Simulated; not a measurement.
## Field gradients of K₃VS₄ from run to run

Cell of run 1: a COD entry whose atoms were relaxed with PBE, the cell held.

```cif
data_K3VS4
_symmetry_space_group_name_H-M 'Pnma'
_symmetry_Int_Tables_number 62
_cell_length_a 9.1430
_cell_length_b 10.5900
_cell_length_c 9.1070
_cell_angle_alpha 90.000
_cell_angle_beta 90.000
_cell_angle_gamma 90.000
loop_
_atom_site_label
_atom_site_type_symbol
_atom_site_symmetry_multiplicity
_atom_site_Wyckoff_symbol
_atom_site_fract_x
_atom_site_fract_y
_atom_site_fract_z
K1 K 8 d 0.0519 0.9545 0.2078
K9 K 4 c 0.1398 0.2500 0.4132
V V 4 c 0.2170 0.2500 0.9856
S17 S 4 c 0.9991 0.2500 0.0790
S21 S 4 c 0.1989 0.2500 0.7497
S25 S 8 d 0.3314 0.0820 0.0526
```

One atom of each set is listed.

All runs are DFT with the program (plane waves and PAW, scalar-relativistic unless spin–orbit coupling is named, Γ-centred meshes, Fermi–Dirac smearing where given) in this cell.

Run 1: PBE, atoms relaxed; 420 eV, 3×3×3 k-points, smearing 0.02 eV.
Run 2: r2SCAN, at the relaxed atoms; 500 eV, 3×3×3 k-points, smearing 0.02 eV.
Run 3: LDA, at the relaxed atoms; 420 eV, 3×3×3 k-points, smearing 0.02 eV.

```json
{"run": "1", "K1 V_zz (η)": "1.20 (0.73)", "K9 V_zz (η)": "1.75 (0.56)", "S17 V_zz (η)": "0.81 (0.51)", "S21 V_zz (η)": "1.57 (0.48)", "S25 V_zz (η)": "0.78 (0.16)"}
{"run": "2", "K1 V_zz (η)": "?", "K9 V_zz (η)": "?", "S17 V_zz (η)": "?", "S21 V_zz (η)": "?", "S25 V_zz (η)": "?"}
{"run": "3", "K1 V_zz (η)": "1.13 (0.82)", "K9 V_zz (η)": "1.62 (0.52)", "S17 V_zz (η)": "-0.33 (0.86)", "S21 V_zz (η)": "1.02 (0.77)", "S25 V_zz (η)": "0.34 (0.32)"}
```

V_zz in 10²¹ V/m²; 5 of the 6 sets of like atoms are followed.

**Question.** Estimate the row of run 2.

**Answer.** K1: 1.31 (0.68); K9: 1.88 (0.59); S17: 1.43 (0.18); S21: 2.17 (0.36); S25: 1.31 (0.11). It lies nearest to run 1, from whose tensors on these sites it differs by 0.63 at most (largest principal value of the difference, on S17). On some sites the largest principal value moves to another axis from run to run, and the sign of V_zz can flip with it.

In run 3 the atoms aren't at the calculated equilibrium (largest force 0.38 eV/Å).

Timing: 3 timed runs behind this (inputs of 32 atoms) took 35 s to 1.7 min of wall time each, on 4 threads of Intel Xeon Platinum 8259CL (Skylake/Cascade Lake). Launch command: `dft run input.yaml --threads 4 --pin off --max-ram 8192MiB --backend cpu --events-out ev --progress --plain --runs-dir out`. The hosts were shared, so the times are rough. The program was a development build.
